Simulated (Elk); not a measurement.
# HoIr (Pm-3m): Fourier components of the computed spin density

```
CELL_PARAMETERS angstrom
3.38300 0.00000 0.00000
0.00000 3.38300 0.00000
0.00000 0.00000 3.38300
ATOMIC_POSITIONS crystal
Ho 0.00000 0.00000 0.00000
Ir 0.50000 0.50000 0.50000
```

The source of the geometry is a structure as deposited in COD; atoms and cell stay fixed.

Functional, mesh and filling: PBE, 10×10×10 k mesh, Fermi–Dirac smearing of 0.03 eV. Elk is version 11.2.3 with local patches, all-electron APW+lo. Site moments are integrated in spheres about the atoms. Seed fields start moments on Ho1↑. DFT+U: U = 2.5 eV, J = 0.5 eV on Ho f.

Site moments (μB): Ho1 3.63, Ir2 -0.04. Cell moment 3.62 μB.

F_M is the Fourier component of the spin density over the cell (no orbital part, no thermal factor), F_c that of the electron density; indices refer to the reciprocal vectors of the cell shown.

```csv
h k l,equivalent reflections,sin θ/λ (1/Å),size of F_M (μB/cell),size of F_c (e/cell)
0 0 0,1,0.000,3.615,144.00
0 1 0,6,0.148,3.236,9.96
0 -1 1,12,0.209,2.833,119.56
1 -1 -1,8,0.256,2.558,8.78
-2 0 0,6,0.296,2.270,107.19
-1 0 -2,24,0.330,2.060,8.50
-2 1 1,24,0.362,1.878,98.75
-2 2 0,12,0.418,1.532,92.18
-2 -1 2,24,0.443,1.419,8.18
3 0 0,6,0.443,1.416,7.99
-3 0 -1,24,0.467,1.271,86.75
-3 -1 1,24,0.490,1.181,?
2 2 2,8,0.512,1.149,?
0 -2 -3,24,0.533,0.966,7.64
-2 3 1,48,0.553,0.925,78.63
0 0 4,6,0.591,0.769,75.19
0 4 -1,24,0.609,0.717,7.20
3 2 2,24,0.609,0.769,7.38
-3 -3 0,12,0.627,0.616,72.46
1 1 -4,24,0.627,0.651,72.34
-3 -1 3,24,0.644,0.601,7.12
-4 -2 0,24,0.661,0.529,69.78
-4 1 2,48,0.677,0.512,6.92
-2 -3 3,24,0.693,0.560,67.37
2 -2 4,24,0.724,0.446,65.21
4 3 0,24,0.739,0.312,6.57
0 0 -5,6,0.739,0.402,6.57
4 3 -1,48,0.754,0.324,63.27
-1 5 0,24,0.754,0.347,?
-3 3 -3,8,0.768,0.437,6.63
-1 5 -1,24,0.768,0.326,6.44
2 -4 3,48,0.796,0.325,6.40
-5 0 2,24,0.796,0.246,6.28
2 -5 -1,48,0.810,0.233,59.67
0 4 4,12,0.836,0.118,58.18
-4 1 4,24,0.849,0.142,6.00
```

Q: Give the missing entry: row "-1 5 0", column "size of F_c (e/cell)".

A: 63.17.

Q: Give the missing entry: row "2 2 2", column "size of F_c (e/cell)".

A: 82.42.

Q: Give the missing entry: row "-3 -1 1", column "size of F_c (e/cell)".

A: 7.85.

Q: One atom carries nearly all of the moment. What form factor |F_M|/|F_M(000)| does (-2 0 0) give?

A: 0.63 at sin θ/λ = 0.296 1/Å.

Elk makes no search for lower states. Spin–orbit coupling is left out although heavy atoms are present. With open f shells a run can end in a state that isn't the lowest. The state reached may lie above the lowest one, so it isn't offered as the ground state. The magnetic state is the one that this cell and start allow. It needn't be the compound's measured order, which may need a larger cell or be absent.

Time and hardware: the Elk run behind this (2 atoms in its input) took 2.1 min of wall time on 2 threads of Arm Neoverse V2. Command: `OMP_NUM_THREADS=2 elk`. The host was shared with other jobs.
